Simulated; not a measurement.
# PtSe2 (Sudovikovite) (P-3m1): notebook, part 2 of 2

### 3 Relaxation of cell and atoms, BLYP

File input.yaml:

```yaml
crystal:
  lattice:
    - [3.724, 0.0, 0.0]
    - [-1.862, 3.2250786037, 0.0]
    - [0.0, 0.0, 5.062]
  atoms:
    - { symbol: Pt, position: [0.0, 0.0, 0.0] }
    - { symbol: Se, position: [0.6666666667, 0.3333333333, 0.75] }
    - { symbol: Se, position: [0.3333333333, 0.6666666667, 0.25] }
hamiltonian:
  xc: blyp
  pseudopotentials: { kind: paw }
kpoints:
  mp_grid: { grid: [8, 8, 5] }
scf:
  occupations: { method: fermi_dirac, width: 0.05 }
output:
  forces: true
  stress: true
  write_density: true
  write_potential: true
  elf: true
  volumetric_format: npy
relax:
  f_tol: 0.01
  max_steps: 40
  cell: { stress_tol: 0.05 }
```

Potentials or basis: built-in PAW.

Command:

```console
> dft run input.yaml --threads 2 --pin off --max-ram 5120MiB --backend cpu --events-out ev --progress --plain --runs-dir out
```

Log:

```text
Warning: RAYON_NUM_THREADS=2 ignored (pool sized by the plan → 2); use --threads N
Engine: dft, x86_64-unknown-linux-gnu
Pseudopotentials: kind: paw
Pseudopotential: Pt, paw, valence charge 18, recommended cutoff 420 eV (normal), Pt.paw
Pseudopotential: Se, paw, valence charge 16, recommended cutoff 420 eV (normal), Se.paw
Functional definition: BLYP
  parameter beta = 0.0042
  parameter a = 0.04918
  parameter b = 0.132
  parameter c = 0.2533
  parameter d = 0.349
  exchange = b88_x(beta = beta)
  correlation = lyp_c(a = a, b = b, c = c, d = d)
Crystal: 3 atoms, lattice volume = 60.796 Å³
Basis set: ecut = 420 eV, 1205 PW (Γ), exchange–correlation on 50×50×72 points (8 copies of the dense FFT grid, shifted against one another)
Bands: 30, of which v1, the nominal top of the filled ones, is band 25 counted from 1 (24 counted from 0)
Symmetry: 12 space group operations
Space group: P-3m1 (ITA 164), of the structure as read, at distance tolerance 3.9e-5 Å
k-points: 40 of 320
Non-local potential: Pt, projectors of the file, l = 0: 3, l = 1: 2, l = 2: 2, l = 3: 1
Non-local potential: Se, projectors of the file, l = 0: 2, l = 1: 2, l = 2: 3, l = 3: 1
PAW form: soft (Blöchl's): semilocal exchange-correlation on the pseudo side does not see the compensation charge
PAW frozen core: Pt, regenerated for the run's functional, and the local potential with it (the file was generated under x = pbe(κ = 0.804, μ = 0.2195149727645171), c = pbe(β = 0.06672455060314922))
PAW frozen core: Se, regenerated for the run's functional, and the local potential with it (the file was generated under x = pbe(κ = 0.804, μ = 0.2195149727645171), c = pbe(β = 0.06672455060314922))
PAW one-centre angular grid: Pt, 590 points (default); XC on 64 Gauss nodes
PAW one-centre angular grid: Se, 590 points (default); XC on 64 Gauss nodes
Initial density: superposition of atomic densities (neutral atoms: chi_scale 0, normalization atom), corrected by the library's trained network
Initial wavefunctions: pseudopotential atomic-orbital guess
Functional: x = b88, c = lyp
SCF iter   1: F=—  HF=-23510.196946 eV  |F-HF|=—  |Δ(HF+E_count)|=         —  Δρ=9.46e-3  dr2=5.39e-2  ethr=1.77e-3  ⟨swp⟩=6.0  Hψ=4718  notcnv=0
preconditioner: auto → Resta (q_TF=auto, 2.641 Å⁻¹)  ε∞=5.7  [insulator: Δε(μ)=0.180 eV  Ē_g=10.262 eV  σ=0.050 eV  W_gap=0.71  n_scr=22 (ndim 8)  ℏωp=22.3 eV  f_vac=0.035  D(μ)=0.37/eV (n_scr^D=0)  ε∞_Penn≈5.7]
SCF iter   2: F=—  HF=-23510.185075 eV  |F-HF|=—  |Δ(HF+E_count)|=   1.19e-2  Δρ=4.43e-3  dr2=1.34e-2  ethr=1.08e-4  ⟨swp⟩=2.1  Hψ=1749  notcnv=0  defer=5
SCF iter   3: F=—  HF=-23510.181009 eV  |F-HF|=—  |Δ(HF+E_count)|=   4.07e-3  Δρ=2.18e-3  dr2=4.04e-3  ethr=2.68e-5  ⟨swp⟩=2.0  Hψ=1725  notcnv=0  defer=5
SCF iter   4: F=—  HF=-23510.180063 eV  |F-HF|=—  |Δ(HF+E_count)|=   9.46e-4  Δρ=5.46e-4  dr2=1.46e-4  ethr=8.08e-6  ⟨swp⟩=2.0  Hψ=1738  notcnv=0  defer=5
[... 455 lines left out ...]
WARN: The output density's exchange-correlation potential varies sharply where the density is thin. Do not read a vacuum level from v_tot or v_xc, or from such a field of the output density. On a cell that repeats whose density bears no net charge and no dipole along the vacuum's axis use v_es (v_loc + v_h of the components); under efield.dipole_correction with no amplitude use v_es + v_field, which holds any external_charges[].barrier, or the levels of the report's work_function block, which leave it out; under a non-zero efield.amplitude the vacuum is tilted and has no level; on a cell that repeats and bears such a dipole with no correction it is tilted too, and efield.dipole_correction with no amplitude gives each side of its ramp a level where efield: is served; in a cell that repeats whose density bears a net charge (total_charge, or a fill off its count) it is curved and has none; of a slab under crystal.periodic whose density bears no net charge use v_es, which has a level on each side, short of where the two are joined; of another it falls or rises all the way out and has none; of a slab beside external_charges read slab_vacuum_level instead, which it has where they leave it neutral. The grid or the basis barely resolves most such structure, and the values can differ between equally converged runs; as a rule a tighter scf.convergence.dr2_threshold does not remove it. Where the density itself ripples (under the LDA too) a higher basis.ecutwfc lessens it. The files hold the spikes' plane waves up to the density's cutoff. Files: v_tot_of_output_density and the like, and their columns of v_z.tsv (output.write_potential); v_xc_of_output_density and the like, and their columns of v_comp_z.tsv (output.write_potential_components). Measured: with its Gaussian average of σ = 0.25 Å subtracted twice, the exchange-correlation potential is over 0.1 eV at 5335 of the grid points where the equally averaged density (valence and model cores) is under 1e-3 e/Å³, and 7.50 eV at the most among them, at an averaged density of 2.3e-4 e/Å³. The input density's (outcome.potential() and, of a run that writes arrays, v_tot and v_xc) is over 0.1 eV, so measured, at 5335 points of its own thin density, 7.49 eV at the most. See output.write_potential in the manual, Limitations
SCF converged after 11 iterations
Free energy (F): -23510.650333 eV
Harris-Foulkes:  -23510.650333 eV  (|F-HF|=2.18e-11)
Internal energy: -23510.650332 eV  (E = F + TS)
E sigma→0 (E₀):  -23510.650332 eV
Entropy (-TS):   -0.000001 eV (-0.000 meV/atom)
Fermi energy:    4.595832 eV
--- Per-component energies (eV) ---
  E_band       = -1356.248951
  E_kinetic    = 872.019225
  E_local      = -15040.567644  (includes V_loc(G=0)·N_el)
  E_nonlocal   = -998.449273
  E_hartree    = 7074.458266
  E_xc         = -462.683781
  E_vxc        = -487.385413  (∫ρ·V_xc dr)
  E_paw        = -13332.989325  (= ΣΔE_a)
  E_vpaw       = 149.218525  (= ΣTr[D̂ρ^β])
  E_aug_tail   = -0.001048  (compensation charges beyond the density's cutoff)
  E_ewald      = -1623.098925
  E_core_change = 0.662173  (= ΣΔE_core)
  E_smearing   = -0.000001  (= −TS)
  E_closure    = 0.000000  (closes the sum)
  Σ components = -23510.650333   (vs F -23510.650333, Δ=0.00e0)
--- Forces (eV/Å), atoms counted from 1 ---
  atom   1  Pt     0.00000000     0.00000000     0.00000000
  atom   2  Se     0.00000000     0.00000000     0.00167456
  atom   3  Se    -0.00000000    -0.00000000    -0.00167456
  max |Σ_I F_I| component: 5.78e-19 eV/Å
--- Stress (GPa, compression-positive) ---
       -0.029224      -0.000000      -0.000000
       -0.000000      -0.029224      -0.000000
       -0.000000      -0.000000       0.025729
  P = ⅓ Tr σ = -0.0109 GPa (-0.109 kbar)
--- Band table (eV; the first three rows and the last of 40) ---
  k-point 0: bands = ["-94.3107", "-48.4918", "-48.4918", "-48.4079", "-43.3353", "-43.3353", "-43.3343", "-43.3343", "-43.3030", "-43.3030", "-43.3010", "-43.3010", "-43.2897", "-43.2894", "-9.6109", "-8.1096", "-0.6686", "-0.6686", "-0.6586", "1.4154", "1.4154", "2.7905", "3.4723", "3.9251", "3.9251", "6.6489", "6.6489", "8.0180", "9.6260", "10.6638"]
  k-point 1: bands = ["-94.3107", "-48.4918", "-48.4918", "-48.4079", "-43.3354", "-43.3354", "-43.3343", "-43.3343", "-43.3030", "-43.3030", "-43.3010", "-43.3010", "-43.2897", "-43.2894", "-9.6109", "-8.1098", "-0.6686", "-0.6686", "-0.6560", "1.4153", "1.4153", "2.7951", "3.4480", "3.9250", "3.9250", "6.6491", "6.6491", "8.1771", "9.6224", "10.2131"]
  k-point 2: bands = ["-94.3107", "-48.4918", "-48.4918", "-48.4079", "-43.3353", "-43.3353", "-43.3343", "-43.3343", "-43.3030", "-43.3030", "-43.3010", "-43.3010", "-43.2897", "-43.2894", "-9.6107", "-8.1100", "-0.6686", "-0.6686", "-0.6518", "1.4153", "1.4153", "2.8033", "3.4087", "3.9250", "3.9250", "6.6493", "6.6493", "8.5681", "9.4856", "9.6807"]
  k-point 39: bands = ["-94.3106", "-48.4973", "-48.4956", "-48.4074", "-43.3352", "-43.3349", "-43.3347", "-43.3341", "-43.3032", "-43.3019", "-43.3018", "-43.3013", "-43.2893", "-43.2893", "-8.2562", "-8.2469", "-1.0480", "-0.4036", "-0.0603", "0.7362", "0.8140", "1.7399", "1.9801", "2.9521", "3.1599", "5.5775", "5.8245", "9.6582", "11.5888", "11.6333"]
--- Relaxed structure (29 steps of the walk, 28 accepted, 5 SCFs on fresh bases) ---
  F+E_penalty+E_count = -23510.65033254 eV   max|allowed force component| = 1.675e-3 eV/Å   (the final SCF, on the basis selected at the relaxed cell)
  cell:  # Å, volume = 115.4845 Å³
    - [3.820364408169774, -3.599370649098376e-32, 8.072743884020895e-32]
    - [-1.910182204084887, 3.3085326291889268, -7.195641962032692e-32]
    - [8.659144802611119e-32, -3.3219473283102335e-32, 9.136574454392369]
  atoms:
    - { symbol: Pt, position: [-6.768214828678324e-35, 9.460423350003723e-36, -1.8562660664179594e-19] }
    - { symbol: Se, position: [0.6666666666666666, 0.3333333333333333, 0.8544294966111694] }
    - { symbol: Se, position: [0.3333333333333333, 0.6666666666666666, 0.14557050338883065] }
```

rho_z.tsv:

```text
# z_ang	rho[e/angstrom^3]
# format = dft-planar-average/11
# lattice	3.820364408	-0.000000000	0.000000000
# lattice	-1.910182204	3.308532629	-0.000000000
# lattice	0.000000000	-0.000000000	9.136574454
# sites	3
# site	78	-0.000000000	0.000000000	-0.000000000
# site	34	1.910182204	1.102844210	7.806558712
# site	34	-0.000000000	2.205688419	1.330015743
0.000000	1.323505e0
0.142759	1.260590e0
0.285518	1.100535e0
0.428277	8.988033e-1
0.571036	7.109842e-1
0.713795	6.026084e-1
[... 56 lines left out ...]
8.851057	1.100535e0
8.993815	1.260590e0
```

It took 28 s on 2 threads of AMD EPYC 9R45 (Zen 5), shared host; peak memory 0.54 GiB.

Results:

| Property | Result |
| --- | --- |
| Free energy | -23510.6503 eV |
| Relaxed volume | 38.49 Å³/atom |
| Relaxed cell | a = 3.820 Å, b = 3.820 Å, c = 9.137 Å, α = 90.00°, β = 90.00°, γ = 120.00° |
| Space group after relaxing (to 0.05 Å) | P-3m1 (No. 164) |
| Energy gained by relaxing | 156.8 meV/atom |
| Ionic steps | 33 |
| Pressure after relaxing | 0.0 GPa |
| Band gap on the k mesh | 1.29 eV, indirect (least direct gap 1.44 eV) |

The path:
```csv
step,energy change (eV),largest force (eV/Å),volume (Å³)
1,0.0000,1.0276,60.80
2,-0.3086,0.3541,69.69
3,-0.3422,0.3087,73.22
4,-0.3794,0.1625,74.90
5,-0.3875,0.0172,76.05
6,-0.3880,0.0156,75.45
7,-0.3881,0.0012,75.46
8,-0.4065,0.0061,75.46
9,-0.4179,0.0072,77.19
10,-0.4313,0.0238,80.11
11,-0.4392,0.0198,83.03
12,-0.4400,0.0325,86.06
13,-0.4407,0.0017,85.43
14,-0.4407,0.0074,85.24
15,-0.4467,0.0055,85.24
16,-0.4497,0.0053,86.83
17,-0.4538,0.0271,89.95
18,-0.4565,0.0207,92.93
19,-0.4562,0.0243,96.13
20,-0.4568,0.0078,95.06
21,-0.4603,0.0091,95.06
22,-0.4617,0.0051,96.82
23,-0.4635,0.0060,100.14
24,-0.4646,0.0083,102.97
25,-0.4646,0.0089,103.35
26,-0.4645,0.0005,104.73
27,-0.4645,0.0022,104.89
28,-0.4669,0.0033,104.89
29,-0.4673,0.0012,106.09
30,-0.4681,0.0154,109.20
31,-0.4685,0.0198,112.30
32,-0.4681,0.0008,115.48
33,-0.4703,0.0017,115.48
```

Final structure:
```
Pt Se
1.0
     3.82036    0.00000    0.00000
    -1.91018    3.30853    0.00000
     0.00000    0.00000    9.13657
Pt Se
1 2
Direct
  0.00000 0.00000 0.00000
  0.66667 0.33333 0.85443
  0.33333 0.66667 0.14557
```

Caveat: the volume moved by over 15 %; odd divisions of the mesh miss points on the zone boundary, where band edges often lie, so the gap on the mesh can be too wide; the plane-wave basis is chosen anew once the cell has moved, so the energies of steps on either side of that aren't comparable; spin-orbit coupling is left out, which moves the levels of the heavy elements; the volume moved by +90 % from the deposited cell, more than functionals usually miss; the PAW data sets come from PBE, with cores solved anew for the run's functional, which leaves a small shift of forces and pressure.

### 4 Relaxation of cell and atoms, SVWN5

input.yaml: that of step 3 with these lines changed.

```diff
@@ -10,3 +10,3 @@
 hamiltonian:
-  xc: blyp
+  xc: { exchange: slater, correlation: vwn5 }
   pseudopotentials: { kind: paw }
@@ -19,6 +19,2 @@
   stress: true
-  write_density: true
-  write_potential: true
-  elf: true
-  volumetric_format: npy
 relax:
```

Potentials or basis: built-in PAW.

Command:

```console
> dft run input.yaml --threads 2 --pin off --max-ram 5120MiB --backend cpu --events-out ev --progress --plain --runs-dir out
```

Log:

```text
Warning: RAYON_NUM_THREADS=2 ignored (pool sized by the plan → 2); use --threads N
[... 4 set-up lines as earlier in the session ...]
Functional definition: unnamed
  exchange = slater_x
  correlation = vwn5_c
Crystal: 3 atoms, lattice volume = 60.796 Å³
Basis set: ecut = 420 eV, 1205 PW (Γ)
Bands: 30, of which v1, the nominal top of the filled ones, is band 25 counted from 1 (24 counted from 0)
[... 2 set-up lines as earlier in the session ...]
k-points: 40 of 320
[... 9 set-up lines as earlier in the session ...]
Functional: x = slater, c = vwn5
SCF iter   1: F=—  HF=-23014.405741 eV  |F-HF|=—  |Δ(HF+E_count)|=         —  Δρ=5.15e-3  dr2=7.54e-3  ethr=1.77e-3  ⟨swp⟩=5.9  Hψ=4681  notcnv=0
preconditioner: auto → LDOS  [insulator: Δε(μ)=0.148 eV  Ē_g=10.126 eV  σ=0.050 eV  W_gap=0.50  n_scr=22 (ndim 8)  ℏωp=22.3 eV  f_vac=0.035  D(μ)=0.72/eV (n_scr^D=2)  ε∞_Penn≈5.9  β→1.0]
SCF iter   2: F=—  HF=-23014.405970 eV  |F-HF|=—  |Δ(HF+E_count)|=   2.28e-4  Δρ=1.80e-3  dr2=2.82e-3  ethr=1.51e-5  ⟨swp⟩=2.0  Hψ=2553  notcnv=0  defer=5
SCF iter   3: F=—  HF=-23014.405100 eV  |F-HF|=—  |Δ(HF+E_count)|=   8.70e-4  Δρ=5.09e-4  dr2=2.45e-4  ethr=5.64e-6  ⟨swp⟩=2.2  Hψ=2030  notcnv=0  defer=5
[... 62 lines left out ...]
SCF iter   5: F=—  HF=-23014.441045 eV  |F-HF|=—  |Δ(HF+E_count)|=  1.53e-10  Δρ=1.62e-6  dr2=1.21e-9  ethr=1.51e-11  ⟨swp⟩=2.0  Hψ=1363  notcnv=0
SCF iter   6: F=—  HF=-23014.441045 eV  |F-HF|=—  |Δ(HF+E_count)|=  3.13e-10  Δρ=3.14e-7  dr2=4.34e-11  ethr=2.42e-12  ⟨swp⟩=2.7  Hψ=2074  notcnv=0
SCF iter   7: F=-23014.441045 eV  HF=-23014.441045 eV  |F-HF|=7.28e-12  |Δ(HF+E_count)|=    0.00e0  Δρ=4.68e-8  dr2=1.42e-12  ethr=1.00e-12  ⟨swp⟩=5.0  Hψ=4849  notcnv=0
SCF 6 converged in 7 iterations: F = -23014.441045 eV  dr2 = 1.42e-12
relax step   6: F+E_penalty+E_count = -23014.44104529 eV  Δ(F+E_penalty+E_count) = +7.404e-4 eV  max|allowed force component| = 5.646e-3 eV/Å  Δτ_max = 0.0000 Å  P = +0.025 GPa  Ω = 57.600 Å³  stress off target by 2.92e-2 GPa  SCF on the basis re-selected at this cell (its energy is not comparable with the rows above)  (7 SCF iters)
basis re-selected at this cell: Δ(F+E_penalty+E_count) = +7.404e-4 eV, ΔP = -0.001 GPa vs the last step (what re-selecting the basis moved, of the pressure what is left beyond the Pulay correction that the steps carried, after the strain that the cell walked since its last selection, with what the two solves' SCF thresholds leave and, on support functions, any second-order correction that the steps lacked; it is no measure of the basis error at this ecutwfc). The dense FFT grid was sized anew with the basis: this SCF ran on 25×25×32 points, the steps before it on 25×25×36, so part of this shift can come from that change (see relax.cell in the input reference). This SCF's stress stands 2.92e-2 GPa from its target on what of the cell is left free (relax.cell.stress_tol is 5.00e-2 GPa) and its largest allowed force component is 5.65e-3 eV/Å (relax.f_tol is 1.00e-2 eV/Å): within both
SCF converged after 7 iterations
Free energy (F): -23014.441045 eV
Harris-Foulkes:  -23014.441045 eV  (|F-HF|=7.28e-12)
Internal energy: -23014.437339 eV  (E = F + TS)
E sigma→0 (E₀):  -23014.439192 eV
Entropy (-TS):   -0.003706 eV (-1.235 meV/atom)
Fermi energy:    13.996528 eV
--- Per-component energies (eV) ---
  E_band       = -929.934413
  E_kinetic    = 878.094932
  E_local      = -6397.947178  (includes V_loc(G=0)·N_el)
  E_nonlocal   = -969.353608
  E_hartree    = 2966.478352
  E_xc         = -469.165668
  E_vxc        = -501.790357  (∫ρ·V_xc dr)
  E_paw        = -12834.866982  (= ΣΔE_a)
  E_vpaw       = 128.106165  (= ΣTr[D̂ρ^β])
  E_aug_tail   = -0.001053  (compensation charges beyond the density's cutoff)
  E_ewald      = -6192.579543
  E_core_change = 4.903408  (= ΣΔE_core)
  E_smearing   = -0.003706  (= −TS)
  E_closure    = -0.000000  (closes the sum)
  Σ components = -23014.441045   (vs F -23014.441045, Δ=0.00e0)
--- Forces (eV/Å), atoms counted from 1 ---
  atom   1  Pt     0.00000000     0.00000000     0.00000000
  atom   2  Se     0.00000000    -0.00000000    -0.00564551
  atom   3  Se    -0.00000000     0.00000000     0.00564551
  max |Σ_I F_I| component: 4.34e-30 eV/Å
--- Stress (GPa, compression-positive) ---
        0.029243      -0.000000       0.000000
       -0.000000       0.029243       0.000000
       -0.000000       0.000000       0.016932
  P = ⅓ Tr σ = 0.0251 GPa (0.251 kbar)
--- Relaxed structure (5 steps of the walk, 5 accepted, 1 SCFs on fresh bases) ---
  F+E_penalty+E_count = -23014.44104529 eV   max|allowed force component| = 5.646e-3 eV/Å   (the final SCF, on the basis selected at the relaxed cell)
  cell:  # Å, volume = 57.6005 Å³
    - [3.737664918371477, 1.3832040923477715e-33, 4.377612951606134e-33]
    - [-1.8688324591857386, 3.2369127701435896, -1.1350689533867568e-32]
    - [1.1239739376331304e-32, -2.0165414763417928e-32, 4.7609614657052814]
  atoms:
    - { symbol: Pt, position: [-2.107160950920762e-34, 4.976441871782886e-35, -6.816721619308173e-35] }
    - { symbol: Se, position: [0.6666666666666665, 0.33333333333333326, 0.7345723135848847] }
    - { symbol: Se, position: [0.33333333333333326, 0.6666666666666665, 0.26542768641511527] }
```

Wall time 3.8 s (2 threads of AMD EPYC 9R45 (Zen 5), shared host); peak memory 0.45 GiB.

What came out:

* Free energy: -23014.4410 eV
* Relaxed volume: 19.20 Å³/atom
* Relaxed cell: a = 3.738 Å, b = 3.738 Å, c = 4.761 Å, α = 90.00°, β = 90.00°, γ = 120.00°
* Space group after relaxing (to 0.05 Å): P-3m1 (No. 164)
* Energy gained by relaxing: 12.0 meV/atom
* Ionic steps: 6
* Pressure after relaxing: 0.0 GPa
* Largest force after relaxing: 0.006 eV/Å

Forces on the atoms (eV/Å):
```
Pt   0.000  0.000  0.000
Se   0.000  0.000 -0.006
Se   0.000  0.000  0.006
```

The path:
```csv
step,energy change (eV),largest force (eV/Å),volume (Å³)
1,0.0000,0.1895,60.80
2,-0.0120,0.2888,56.53
3,-0.0326,0.0479,58.40
4,-0.0336,0.1928,57.41
5,-0.0368,0.0054,57.60
6,-0.0360,0.0056,57.60
```

Final structure:
```
CELL_PARAMETERS angstrom
3.73766 0.00000 0.00000
-1.86883 3.23691 0.00000
0.00000 0.00000 4.76096
ATOMIC_POSITIONS crystal
Pt 0.00000 0.00000 0.00000
Se 0.66667 0.33333 0.73457
Se 0.33333 0.66667 0.26543
```

Caveat: the plane-wave basis is chosen anew once the cell has moved, so the energies of steps on either side of that aren't comparable; the PAW data sets come from PBE, with cores solved anew for the run's functional, which leaves a small shift of forces and pressure. Spin-orbit coupling is left out, which matters for the levels of Pt.

### 5 The runs side by side

| level | U | hubbard projectors | double counting | pressure (GPa) | relaxed volume (Å³/atom) |
| --- | --- | --- | --- | --- | --- |
| PBEsol+U | Pt d U = 8 eV | ortho-atomic (the default) | fll (the default) | 0.0 | 19.33 |
| BLYP | - | - | - | 0.0 | 38.49 |
| SVWN5 | - | - | - | 0.0 | 19.20 |

Alike in all rows: task relaxation of cell and atoms; potentials or basis built-in PAW; no spin polarisation; cell relaxed; k mesh 8 × 8 × 5; cutoff (eV) 420; smearing fermi-dirac 0.05 eV.

Caveats: the plane-wave basis is chosen anew once the cell has moved, so the energies of steps on either side of that aren't comparable; the PAW data sets come from PBE, with cores solved anew for the run's functional, which leaves a small shift of forces and pressure; the volume moved by over 15 % (some runs); odd divisions of the mesh miss points on the zone boundary, where band edges often lie, so the gap on the mesh can be too wide (some runs); spin-orbit coupling is left out, which moves the levels of the heavy elements (some runs); the volume moved by +90 % from the deposited cell, more than functionals usually miss (some runs).

Absolute energies hang on the potentials; compare differences alone.
